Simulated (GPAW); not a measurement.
# NaCl (Fm-3m) in GPAW: further runs

One crystal, NaCl, is run at these levels: PBE, r2SCAN; tasks: equation of state, band structure, dielectric tensor.

All numbers are computed with GPAW 26.7.0; they aren't measurements. Logs are shortened: lines on timing, memory, paths and dates and some standing lists are left out, and cuts for length are marked. The log counts tension as positive stress, the text compression.

**What was measured.**

From a printed reference work, textbook, for a bulk crystal of NaCl at 80 K: high-frequency dielectric constant 2.34.

The results are compared with them further down.

## (1) The structure

Symmetry: Fm-3m, No. 225, cubic system. The conventional cell has a = 5.588 Å, b = 5.588 Å, c = 5.588 Å, α = 90.00°, β = 90.00°, γ = 90.00°. Around Cl (site symmetry m-3m) lie 6 Na at 2.79 Å. Na (site symmetry m-3m) is surrounded by 6 Cl at 2.79 Å.

The cell is a database's computed one.

## (2) Equation of state, PBE

Contents of run.py:

```python
from ase.eos import EquationOfState
from ase.io import Trajectory, read
from ase.units import GPa
from gpaw import GPAW, PW, setup_paths

setup_paths.insert(0, '.')

atoms = read('NaCl.xyz')

traj = Trajectory('eos.traj', 'w')
volumes, energies = [], []
for x in [0.94, 0.96, 0.98, 1.0, 1.02, 1.04, 1.06]:
    a = atoms.copy()
    a.set_cell(atoms.cell * x**(1 / 3), scale_atoms=True)
    calc = GPAW(mode=PW(800),
                xc='PBE',
                kpts={'size': (7, 7, 7), 'gamma': True},
                occupations={'name': 'fermi-dirac', 'width': 0.05},
                setups={'Cl': 'jth', 'Na': 'jth'},
                nbands=-8,
                convergence={'density': 1e-05, 'energy': 1e-05},
                maxiter=150,
                txt=f'eos-{x:.2f}.txt')
    a.calc = calc
    energies.append(a.get_potential_energy(force_consistent=True))
    volumes.append(a.get_volume())
    p = -a.get_stress()[:3].mean() / GPa
    calc.write(f'eos-{x:.2f}.gpw')
    traj.write(a)
    print(f'{x:.2f} {volumes[-1]:10.4f} A^3 {energies[-1]:14.6f} eV {p:9.3f} GPa', flush=True)

v0, e0, B = EquationOfState(volumes, energies, eos='birchmurnaghan').fit()
print(f'V0 = {v0:.4f} A^3, E0 = {e0:.6f} eV, B0 = {B / GPa:.2f} GPa')
```

Contents of NaCl.xyz:

```xyz
2
Lattice="0.0000000000 2.7940632177 2.7940632177 2.7940632177 0.0000000000 2.7940632177 2.7940632177 2.7940632177 0.0000000000" Properties=species:S:1:pos:R:3 pbc="T T T"
Cl     2.7940632177      2.7940632177      2.7940632177
Na     0.0000000000      0.0000000000      0.0000000000
```

Potentials or basis: JTH PAW 2.0, PBE, pw.

Started as:

```sh
OMP_NUM_THREADS=1 python run.py
```

The log of the run:

```text
__  _  _
 | _ |_)|_||  |
 |__||  | ||/\| - 26.7.0

Input parameters:
  mode=PW(ecut=800.0),
  convergence={'density': 1e-05, 'energy': 1e-05},
  kpts=MonkhorstPack(size=(7, 7, 7), gamma=True),
  maxiter=150,
  nbands=-8,
  occupations=Occupations(name='fermi-dirac', width=0.05),
  setups={'Cl': 'jth', 'Na': 'jth'},
  xc=XC(name='PBE')

Diagonalizing LCAO Hamiltonian
Converting LCAO to pw mode

                Cl

       Na

Atoms  # Å, Bohr magnetons
|   | symbol |        x |        y |        z |    initial magnetic moments |
|---|--------|----------|----------|----------|-----------------------------|
| 0 |     Cl | 2.737026 | 2.737026 | 2.737026 | ( 0.0000,  0.0000,  0.0000) |
| 1 |     Na | 0.000000 | 0.000000 | 0.000000 | ( 0.0000,  0.0000,  0.0000) |

Unit cell  # Å
| periodic |        x |        y |        z |  lengths |    angles |
|----------|----------|----------|----------|----------|-----------|
|      yes | 0.000000 | 2.737026 | 2.737026 | 3.870739 | 60.000000 |
|      yes | 2.737026 | 0.000000 | 2.737026 | 3.870739 | 60.000000 |
|      yes | 2.737026 | 2.737026 | 0.000000 | 3.870739 | 60.000000 |

Number of symmetries: 48
Symmetry operations  # r_c * U_cc + t_c -> r_c
|    | kind |            matrix            |
|----|------|------------------------------|
|  0 |  σ   |  1, 0, 0,  1, 0,-1,  1,-1, 0 |
|  1 |  C2  |  1, 0, 0,  1,-1, 0,  1, 0,-1 |
|  2 |  E   |  1, 0, 0,  0, 1, 0,  0, 0, 1 |
|  3 |  σ   |  1, 0, 0,  0, 0, 1,  0, 1, 0 |
|  4 |  C4  |  1, 0,-1,  1, 0, 0,  1,-1, 0 |
|  5 |  S6  |  1, 0,-1,  1,-1, 0,  1, 0, 0 |
|  6 |  σ   |  1, 0,-1,  0, 1,-1,  0, 0,-1 |
|  7 |  C3  |  1, 0,-1,  0, 0,-1,  0, 1,-1 |
|  8 |  S6  |  1,-1, 0,  1, 0, 0,  1, 0,-1 |
|  9 |  C4  |  1,-1, 0,  1, 0,-1,  1, 0, 0 |
| 10 |  C3  |  1,-1, 0,  0,-1, 1,  0,-1, 0 |
| 11 |  σ   |  1,-1, 0,  0,-1, 0,  0,-1, 1 |
| 12 |  σ   |  0, 1, 0,  1, 0, 0,  0, 0, 1 |
| 13 |  C4  |  0, 1, 0,  0, 1,-1, -1, 1, 0 |
| 14 |  C3  |  0, 1, 0,  0, 0, 1,  1, 0, 0 |
| 15 |  S6  |  0, 1, 0, -1, 1, 0,  0, 1,-1 |
| 16 |  C2  |  0, 1,-1,  1, 0,-1,  0, 0,-1 |
| 17 |  σ   |  0, 1,-1,  0, 1, 0, -1, 1, 0 |
| 18 |  S4  |  0, 1,-1,  0, 0,-1,  1, 0,-1 |
| 19 |  C4  |  0, 1,-1, -1, 1, 0,  0, 1, 0 |
| 20 |  C3  |  0, 0, 1,  1, 0, 0,  0, 1, 0 |
| 21 |  σ   |  0, 0, 1,  0, 1, 0,  1, 0, 0 |
| 22 |  S6  |  0, 0, 1,  0,-1, 1, -1, 0, 1 |
| 23 |  C4  |  0, 0, 1, -1, 0, 1,  0,-1, 1 |
| 24 |  S4  |  0, 0,-1,  1, 0,-1,  0, 1,-1 |
| 25 |  C3  |  0, 0,-1,  0, 1,-1,  1, 0,-1 |
| 26 |  C2  |  0, 0,-1,  0,-1, 0, -1, 0, 0 |
| 27 |  S6  |  0, 0,-1, -1, 0, 0,  0,-1, 0 |
| 28 |  S4  |  0,-1, 1,  1,-1, 0,  0,-1, 0 |
| 29 |  C4  |  0,-1, 1,  0, 0, 1, -1, 0, 1 |
| 30 |  C2  |  0,-1, 1,  0,-1, 0,  1,-1, 0 |
| 31 |  σ   |  0,-1, 1, -1, 0, 1,  0, 0, 1 |
| 32 |  C3  |  0,-1, 0,  1,-1, 0,  0,-1, 1 |
| 33 |  S6  |  0,-1, 0,  0, 0,-1, -1, 0, 0 |
| 34 |  S4  |  0,-1, 0,  0,-1, 1,  1,-1, 0 |
| 35 |  C2  |  0,-1, 0, -1, 0, 0,  0, 0,-1 |
| 36 |  C2  | -1, 1, 0,  0, 1, 0,  0, 1,-1 |
| 37 |  S6  | -1, 1, 0,  0, 1,-1,  0, 1, 0 |
| 38 |  S4  | -1, 1, 0, -1, 0, 1, -1, 0, 0 |
| 39 |  C3  | -1, 1, 0, -1, 0, 0, -1, 0, 1 |
| 40 |  S6  | -1, 0, 1,  0, 0, 1,  0,-1, 1 |
| 41 |  C2  | -1, 0, 1,  0,-1, 1,  0, 0, 1 |
| 42 |  C3  | -1, 0, 1, -1, 1, 0, -1, 0, 0 |
| 43 |  S4  | -1, 0, 1, -1, 0, 0, -1, 1, 0 |
| 44 |  C2  | -1, 0, 0,  0, 0,-1,  0,-1, 0 |
| 45 |  i   | -1, 0, 0,  0,-1, 0,  0, 0,-1 |
| 46 |  σ   | -1, 0, 0, -1, 1, 0, -1, 0, 1 |
| 47 |  C2  | -1, 0, 0, -1, 0, 1, -1, 1, 0 |

BZ-sampling:
  Number of BZ points: 343
  Number of IBZ points: 20

  Monkhorst-Pack size: [7, 7, 7]
  Monkhorst-Pack shift: [0, 0, 0]

K-points  # in reciprocal-cell coordinates
|     |                                coordinates |     weight |
|-----|--------------------------------------------|------------|
|   0 | (  0.00000000,   0.00000000,   0.00000000) | 0.00291545 |
|   1 | (  0.14285714,   0.14285714,   0.00000000) | 0.01749271 |
|   2 | (  0.14285714,   0.14285714,   0.14285714) | 0.02332362 |
|   3 | (  0.28571429,   0.14285714,   0.14285714) | 0.03498542 |
|   4 | (  0.28571429,   0.28571429,   0.00000000) | 0.01749271 |
|   5 | (  0.28571429,   0.28571429,   0.14285714) | 0.06997085 |
|   6 | (  0.28571429,   0.28571429,   0.28571429) | 0.02332362 |
|   7 | (  0.42857143,  -0.28571429,  -0.28571429) | 0.03498542 |
|   8 | (  0.42857143,   0.28571429,  -0.42857143) | 0.13994169 |
|   9 | (  0.42857143,   0.28571429,  -0.28571429) | 0.06997085 |
| ... |                                            |            |
|  19 | (  0.42857143,   0.42857143,   0.42857143) | 0.02332362 |

Plane wave coefficients: 2129
Cutoff: 800.0 eV

Spin-components: 1 (collinear spins)
Bands:           16
Projectors:      8
Spin-degeneracy: 2
Datatype:        complex128

Parallelization:
  kpt:    1
  domain: 1
  band:   1

Density:
  Valence electrons: 16.0
  Components: 1
  Grid points: [27 27 27]
  Charge: 0.0  # |e|

Potential:
  Grid points: [27 27 27]

species:
  Cl:
    name:    Chlorine
    Z:       17.0
    valence: 7
    core:    10
    charge:  0.0  # [|e|]
    compensation charges:
      type: sinc
      rc: 0.66  # [Å]
      lmax: 2
    cutoffs:
      filter: 0.95  # [Å]
      core: 1.51  # [Å]
    projectors
    | kind |    occ | energy [eV] | rcut [Å] |
    |------|--------|-------------|----------|
    |   3s |  2.000 |     -20.692 |    0.954 |
    |    s |        |      40.817 |    0.954 |
    |   3p |  5.000 |      -8.595 |    0.954 |
    |    p |        |      40.817 |    0.954 |

    Using partial waves for Cl as LCAO basis

  Na:
    name:    Sodium
    Z:       11.0
    valence: 9
    core:    2
    charge:  0.0  # [|e|]
    compensation charges:
      type: sinc
      rc: 0.74  # [Å]
      lmax: 2
    cutoffs:
      filter: 0.85  # [Å]
      core: 0.60  # [Å]
    projectors
    | kind |    occ | energy [eV] | rcut [Å] |
    |------|--------|-------------|----------|
    |   2s |  2.000 |     -56.753 |    0.848 |
    |   3s |  1.000 |      -2.744 |    0.848 |
    |   2p |  6.000 |     -28.673 |    0.794 |
    |   3p |  0.000 |      -0.743 |    0.794 |

    Using partial waves for Na as LCAO basis

Reference energy: -16975.012371  # eV

eigensolver:
  PPCG
  Converge bands: occupied
  niter=2

density mixing:
  MSR1-Mixer
  Pratt-step length: 0.05
  Maximum mixing coefficient: 0.75
  Old densities: 10
  SVD Regularization: 0.005
  Good broyden scale: 1.0
  Trust region scale: 1.0
  Backstep threshold: 4.0
  History deletion threshold: 6.0
  Fourier metric: weight=20.0, sigma=0.015

occupation numbers:
  Fermi-Dirac:
    width: 0.0500  # eV

poisson solver:
  ecut: 6400.0  # eV

xc functional:
  name: PBE with 2 nearest neighbor stencil

convergence criteria:
- Maximum integral of absolute [dens]ity change: 1e-05 electrons / valence electron
- Maximum [total energy] change in last 3 cyles: 1e-05 eV / valence electron
- Maximum integral of absolute [eigenst]ate change: 4e-08 eV^2 / valence electron
maximum number of iterations: 150

SCF iterations
|iter     | |      energy | eigst |  dens |
|---------|-|-------------|-------|-------|
|iter:   1| |   -6.936539 | -1.38 |       |
|iter:   2| |   -6.915420 | -2.68 | -1.36 |
|iter:   3| |   -6.823794 | -2.31 | -1.40 |
|iter:   4| |   -6.826194 | -3.59 | -1.93 |
|iter:   5| |   -6.826918 | -4.49 | -2.43 |
|iter:   6| |   -6.826947 | -5.86 | -3.26 |
|iter:   7| |   -6.826949c| -7.09 | -3.86 |
|iter:   8| |   -6.826949c| -7.91c| -4.88 |
|iter:   9| |   -6.826949c| -8.34c| -5.29c|

Converged in 9 steps
Energy contributions relative to reference atoms: (reference = -16975.012371)

Energy contributions:
  Kinetic:          10.280655
  Coulomb:          -9.696870
  Zero:             -0.052646
  External:          0.000000
  Xc:               -7.358088
  Entropy:           0.000000
  Spinorbit:         0.000000
  ----------------------------
  Free energy:      -6.826949
  Extrapolated:     -6.826949

dipole moment: (-14.524695, -14.524695, -14.524695)  # |e|*Ang

Fermi level: 2.582
Eigenvalues  # (at kpt = [0.000, 0.000, 0.000])
| band index |      eig [eV] | occ [0-2] |
|------------|---------------|-----------|
|          0 |       -48.530 |     2.000 |
|          1 |       -20.441 |     2.000 |
|          2 |       -20.441 |     2.000 |
|          3 |       -20.441 |     2.000 |
|          4 |       -12.635 |     2.000 |
|          5 |         0.243 |     2.000 |
|          6 |         0.243 |     2.000 |
|          7 |         0.243 |     2.000 |
|          8 |         5.736 |     0.000 |
|          9 |        11.430 |     0.000 |
|         10 |        11.430 |     0.000 |
|         11 |        11.430 |     0.000 |
|         12 |        13.656 |     0.000 |
|         13 |        13.656 |     0.000 |
|         14 |        15.552 |     0.000 |
|         15 |        18.261 |     0.000 |

Gap: 5.492 eV
Transition (v -> c):
  (s=0, k=0, n=7, [0.00, 0.00, 0.00]) -> (s=0, k=0, n=8, [0.00, 0.00, 0.00])
No difference between direct/indirect transitions

Stress tensor  # eV/Ang^3
|         x |         y |         z |
|-----------|-----------|-----------|
| -0.024009 |  0.000000 |  0.000000 |
|  0.000000 | -0.024009 |  0.000000 |
|  0.000000 |  0.000000 | -0.024009 |

# Writing to eos-0.94.gpw (mode='')
```

Run time: 92 s. Hardware: 1 thread of Intel Xeon Platinum 8488C (Sapphire Rapids), shared host; peak memory 0.22 GiB.

What came out:

- Equilibrium volume: 23.65 Å³/atom (rough: see the caveat)
- Bulk modulus: 18.9 GPa (rough)

Energy against volume, from the lowest point:
```csv
volume (Å³/atom),energy (meV/atom)
20.504,32.27
20.940,22.61
21.376,14.95
21.813,9.08
22.249,4.99
22.685,1.33
23.121,0.00
```

Caveat: the minimum lies near or beyond the end of the volumes run; the program truncates these outside data sets.

## (3) Band structure, r2SCAN

Contents of run.py:

```python
from ase.dft.bandgap import bandgap
from ase.io import write
from ase.spacegroup import crystal
from ase.units import GPa
from gpaw import GPAW, PW

# Cl 4b
# Na 4a
atoms = crystal(['Cl', 'Na'],
                basis=[[0.5, 0.0, 0.0],
                       [0.0, 0.0, 0.0]],
                spacegroup=225, setting=1,  # Fm-3m
                cellpar=[5.58812644, 5.58812644, 5.58812644, 90.0, 90.0, 90.0],
                primitive_cell=True)

calc = GPAW(mode=PW(800),
            xc='MGGA_X_R2SCAN+MGGA_C_R2SCAN',
            kpts={'size': (7, 7, 7), 'gamma': True},
            occupations={'name': 'fermi-dirac', 'width': 0.05},
            nbands=15,
            convergence={'density': 1e-05, 'energy': 1e-05},
            maxiter=150,
            txt='gpaw.txt')
atoms.calc = calc
energy = atoms.get_potential_energy()
forces = atoms.get_forces()
stress = atoms.get_stress()
calc.write('gs.gpw')
write('result.traj', atoms)
print(f'Energy: {energy:.6f} eV')
print('Forces (eV/A):')
print(forces.round(4))
print('Stress (GPa):', (stress / GPa).round(3))
print('Fermi level:', round(calc.get_fermi_level(), 4), 'eV')
print(f'Gap: {bandgap(calc)[0]:.4f} eV, direct: {bandgap(calc, direct=True)[0]:.4f} eV')

path = atoms.cell.bandpath('GXWKGLUWLK,UX', npoints=100, eps=1e-4)
bs_calc = calc.fixed_density(kpts=path, symmetry='off', nbands=26,
                             convergence={'bands': 'CBM+6.0', 'eigenstates': 1e-6}, txt='bands.txt')
bs = bs_calc.band_structure()
bs.write('bs.json')
print(f'Gap on the path: {bandgap(bs_calc)[0]:.4f} eV')
```

Potentials or basis: GPAW PAW data sets (gpaw-data 1.2.1), pw.

Started as:

```sh
OMP_NUM_THREADS=1 python run.py
```

It took 4 min on 1 thread of Intel Xeon Platinum 8488C (Sapphire Rapids), shared host; peak memory 0.39 GiB.

It converged, with:

```yaml
Free_energy: -13.5482 eV
Pressure: 0.4 GPa
Band_gap_on_the_k_mesh: 6.02 eV, direct
Band_gap_along_the_path: 6.02 eV, direct
```

Levels at the corners of the path, in eV from the valence-band top:
| point | band 4 | band 5 | band 6 | band 7 | band 8 | band 9 | band 10 | band 11 |
| --- | --- | --- | --- | --- | --- | --- | --- | --- |
| Γ | -13.29 | 0.00 | 0.00 | 0.00 | 6.02 | 11.76 | 11.76 | 11.76 |
| X | -12.86 | -1.75 | -0.63 | -0.63 | 8.47 | 8.60 | 12.41 | 15.97 |
| W | -12.84 | -1.25 | -1.25 | -0.79 | 9.82 | 10.43 | 10.43 | 12.35 |
| K | -12.85 | -1.48 | -1.17 | -0.53 | 9.01 | 9.87 | 11.45 | 13.73 |
| Γ | -13.29 | 0.00 | 0.00 | 0.00 | 6.02 | 11.76 | 11.76 | 11.76 |
| L | -12.91 | -2.01 | -0.29 | -0.29 | 7.97 | 11.73 | 11.73 | 11.84 |
| U | -12.85 | -1.48 | -1.17 | -0.53 | 9.01 | 9.87 | 11.45 | 13.73 |
| W | -12.84 | -1.25 | -1.25 | -0.79 | 9.82 | 10.43 | 10.43 | 12.35 |
| L | -12.91 | -2.01 | -0.29 | -0.29 | 7.97 | 11.73 | 11.73 | 11.84 |
| K | -12.85 | -1.48 | -1.17 | -0.53 | 9.01 | 9.87 | 11.45 | 13.73 |
| U | -12.85 | -1.48 | -1.17 | -0.53 | 9.01 | 9.87 | 11.45 | 13.73 |
| X | -12.86 | -1.75 | -0.63 | -0.63 | 8.47 | 8.60 | 12.41 | 15.97 |

Caveat: the PAW data sets were made with another functional, which shifts forces and pressure a little. r2SCAN opens gaps a little over a GGA but as a rule still falls short of measured ones.

[end of part 1 of 2]
